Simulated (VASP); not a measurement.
# AlAs: convergence, energy difference of two geometries

AlAs, F-43m (no. 216), 2 atoms in the cell. RSCAN, energy difference of two geometries; PAW potentials As, Al (PBE set). VASP 6.6.1.

Wanted: energy difference within 0.5 meV/atom.

What the run is for: energy difference; Second geometry: last atom moved by 0.05 A along z, cell strained by -1.0% along z.

Caution: the series after EDIFF ran at its loose choice, so their scatter is partly unfinished convergence.

The series start from Plane-wave cutoff (eV): 310; k-point mesh: 7 × 7 × 7; Precision mode (PREC): Accurate; Electronic threshold (eV): 1e-6; Aspherical gradient terms in the spheres (LASPH): yes; Electronic algorithm: ALGO=Normal. Each series keeps the choices made before it, and each single choice may use up half of a tolerance. Times cover all steps of a run.

## Plane-wave cutoff (eV)

| Plane-wave cutoff (eV) | Energy difference (meV/atom) | Time (s) |
|---|---|---|
| 190 | 8.08 | 44 |
| 240 | 7.88 | 40 |
| 280 | 7.75 | 46 |
| 310 | 7.73 | 56 |
| 360 | 7.69 | 72 |
| 420 | 7.68 | 77 |
| 500 | 7.68 | 132 |
| 620 (reference) | 7.67 | 190 |

Chosen: 240, the loosest value from which every tighter one stays within half of the tolerance.

## k-point mesh

| k-point mesh | Energy difference (meV/atom) |
|---|---|
| 2 × 2 × 2 | 16.05 |
| 3 × 3 × 3 | 9.91 |
| 4 × 4 × 4 | 8.28 |
| 5 × 5 × 5 | 7.97 |
| 6 × 6 × 6 | 7.93 |
| 7 × 7 × 7 | 7.88 |
| 9 × 9 × 9 | 7.88 |
| 11 × 11 × 11 | 7.85 |
| 13 × 13 × 13 (reference) | 7.82 |

Chosen: 5 × 5 × 5.

## Precision mode (PREC)

| Precision mode (PREC) | Energy difference (meV/atom) |
|---|---|
| SingleN | 7.99 |
| Normal | 8.03 |
| Accurate (reference) | 7.97 |

Chosen: SingleN.

## Electronic threshold (eV)

| Electronic threshold (eV) | Energy difference (meV/atom) | Time (s) |
|---|---|---|
| 0.001 | 8.07 | 15 |
| 0.0001 | 8.02 | 16 |
| 1e-5 | 7.99 | 21 |
| 1e-6 | 7.99 | 23 |
| 1e-7 (reference) | 7.99 | 25 |

Chosen: 0.001.

## Aspherical gradient terms in the spheres (LASPH)

| Aspherical gradient terms in the spheres (LASPH) | Energy difference (meV/atom) | Time (s) |
|---|---|---|
| yes | 8.07 | 15 |
| no | 8.08 | 4.9 |

Chosen: no, the fastest of those that stay within half of the tolerance.

## Electronic algorithm

| Electronic algorithm | Energy difference (meV/atom) | Time (s) |
|---|---|---|
| ALGO=Normal | 8.08 | 4.9 |
| ALGO=Fast | 9.16 | 4.8 |
| ALGO=VeryFast | 7.67 | 6.8 |
| ALGO=All ISEARCH=1 | 8.00 | 5.5 |
| ALGO=All ISEARCH=0 | 8.00 | 4.7 |
| ALGO=Damped TIME=0.4 | 8.00 | 6.0 |
| ALGO=Damped TIME=0.1 | 8.00 | 7.4 |

Chosen: ALGO=Normal; no other choice that stays within half of the tolerance saves 30 % of the time.

All of these runs have EDIFF = 0.001, as chosen above, so part of the differences may be unfinished self-consistency or another electronic state.

## All choices together

| Input | Energy difference (meV/atom) | Time (s) |
|---|---|---|
| the program's defaults (naive) | 8.42 | 5.6 |
| chosen settings | 8.08 | 4.9 |
| reference settings throughout | 7.67 | 383 |

The tolerance is met.

## The input

INCAR:
```
SYSTEM = AlAs
ALGO     = Normal         ! electronic algorithm
EDIFF    = 0.001          ! SCF threshold, eV
EFERMI   = MIDGAP       
ENCUT    = 240            ! plane-wave cutoff, eV
GGA_COMPAT= .False.      
ISIF     = 2              ! what is computed and relaxed
ISMEAR   = 0              ! smearing method
KPAR     = 2            
LASPH    = .False.        ! aspherical terms in the spheres
LCHARG   = .False.        ! write CHGCAR
LMIXTAU  = .True.       
LREAL    = .False.        ! projectors in reciprocal space
LWAVE    = .False.        ! write WAVECAR
METAGGA  = RSCAN          ! meta-GGA
NELM     = 120            ! most SCF steps
PREC     = SingleN        ! precision mode
SIGMA    = 0.03           ! smearing width, eV
```

KPOINTS:
```
Automatic mesh
0
Gamma
  5 5 5
  0 0 0
```

POSCAR.step1:
```
AlAs
1.0
    0.0000000000      2.8304000000      2.8304000000
    2.8304000000      0.0000000000      2.8304000000
    2.8304000000      2.8304000000      0.0000000000
As Al
1 1
Direct
    0.7500000000      0.7500000000      0.7500000000
    0.0000000000      0.0000000000      0.0000000000
```

POSCAR.step2:
```
AlAs
1.0
    0.0000000000      2.8304000000      2.8020960000
    2.8304000000      0.0000000000      2.8020960000
    2.8304000000      2.8304000000      0.0000000000
As Al
1 1
Direct
    0.7500000000      0.7500000000      0.7500000000
    0.0088326700      0.0088326700     -0.0088326700
```

Commands (each step's output is kept before the next begins):
```
cat potpaw_PBE.64/As/POTCAR potpaw_PBE.64/Al/POTCAR > POTCAR
cp POSCAR.step1 POSCAR
mpirun -np 2 vasp_std > vasp.out
cp POSCAR.step2 POSCAR
mpirun -np 2 vasp_std > vasp.out
```

The chosen input took VASP 6.6.1 4.9 s on 2 cores (Intel Xeon Platinum 8259CL @ 2.50GHz (Skylake/Cascade Lake)), a shared host.

## An input that fails: too few electronic steps

The electronic loop stops at its limit of 4 steps.

Changes against the starting input:
```
- NELM = 120
+ NELM = 4
```
